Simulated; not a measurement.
# HgPd (Potarite): further runs on the relaxed cell

An exercise on one series of results from a longer session: the logs are not shown, and one member is left open.

Computed with an electronic-structure code (DFT PBE, scalar-relativistic, plane waves, PAW, unless a step's input says otherwise).

2 further runs of the same task are left out: 2 set aside as unsound or not needed.

**The structure to begin with**

The structure is tetragonal, space group P4/mmm (No. 123). Conventional cell: a = 3.070 Å, b = 3.070 Å, c = 3.818 Å, α = 90.00°, β = 90.00°, γ = 90.00°. Hg (site symmetry 4/mmm) has 8 Pd at 2.89 Å and 4 Hg at 3.07 Å as nearest neighbours. Pd (site symmetry 4/mmm) is surrounded by 8 Hg at 2.89 Å and 4 Pd at 3.07 Å.

Structure file:

```
Hg Pd
1.0
     3.07005    0.00000    0.00000
     0.00000    3.07005    0.00000
     0.00000    0.00000    3.81783
Hg Pd
1 1
Direct
  0.00000 0.00000 0.00000
  0.50000 0.50000 0.50000
```

This cell was relaxed beforehand with the same method: volume 17.99 Å³/atom, gap on the mesh none (metal).

Set-up of the first run:

input.yaml reads:

```yaml
crystal:
  lattice:
    - [3.0700519272, 0.0, 0.0]
    - [0.0, 3.0700519272, 0.0]
    - [0.0, 0.0, 3.8178252633]
  atoms:
    - { symbol: Hg, position: [0.0, 0.0, 0.0] }
    - { symbol: Pd, position: [0.5, 0.5, 0.5] }
basis:
  ecutwfc: 420
kpoints:
  mp_grid: { grid: [14, 14, 12] }
  band_path:
    path:
      - [[0.0, 0.0, 0.0], [0.0, 0.5, 0.0], [0.5, 0.5, 0.0], [0.0, 0.0, 0.0], [0.0, 0.0, 0.5], [0.0, 0.5, 0.5], [0.5, 0.5, 0.5], [0.0, 0.0, 0.5]]
      - [[0.0, 0.5, 0.0], [0.0, 0.5, 0.5]]
      - [[0.5, 0.5, 0.0], [0.5, 0.5, 0.5]]
    npoints: 14
hamiltonian:
  xc: pbe
scf:
  occupations: { method: gaussian, width: 0.1 }
  n_extra_bands: 6
output:
  forces: true
  stress: true
  eigenvalues: true
  populations: true
  dos: { projected: true, de: 0.02, nscf_kmesh: { grid: [21, 21, 18] } }
  bader: true
```

Run with:

```bash
> dft run input.yaml --threads 1 --pin off --max-ram 2560MiB --backend cpu --events-out ev --progress --plain --runs-dir out
```

Among the steps run: Bands, states and charges; The cell as listed, for comparison; Point at V/V0 = 0.97; Point at V/V0 = 1.03; Point at V/V0 = 0.94; The cell scaled to 1.06 of its volume; The cell scaled to 0.91 of its volume; Volume × 1.10; The cell scaled to 0.88 of its volume.

One of the session's tables, all rows but one given; the rest of the session is left out.

It belongs to the step «Equation of state». 

```
volume (Å³/atom)  energy above the lowest point (meV/atom)  pressure (GPa)
          15.833                                     124.9           21.42
          16.373                                      65.1           14.35
          16.912                                         ?               ?
          17.452                                       6.2            3.86
          17.992                                       0.0            0.00
          18.532                                       5.5           -3.13
          19.071                                      20.6           -5.66
          19.791                                      52.3           -8.27
```

Estimate the missing values for volume (Å³/atom) = 16.912.

Worked estimate for «energy above the lowest point (meV/atom)». A straight line through the neighbours (16.373, 65.1) and (17.452, 6.2) gives 65.1 + (6.2 − 65.1) × (16.912 − 16.373) / (17.452 − 16.373) = 35.7; a parabola fitted to 4 rows on both sides gives 26.8.

The run gave: energy above the lowest point (meV/atom): 26.9; pressure (GPa): 8.57. In «energy above the lowest point (meV/atom)» the line misses by +8.8 and the parabola by -0.1.

Wall times with 2 atoms in the input, where recorded: PBE fixed-volume relaxation (7 runs), 14 to 23 s each on one thread of Intel Xeon Platinum 8488C (Sapphire Rapids); PBE single point (2 runs), 9.7 to 33 s each on one thread of Intel Xeon Platinum 8488C (Sapphire Rapids); PBE cell relaxation, 49 s on one thread of Intel Xeon Platinum 8375C (Ice Lake). This isn't a like-for-like benchmark. The hosts were shared, so the times are rough. The program was a development build.
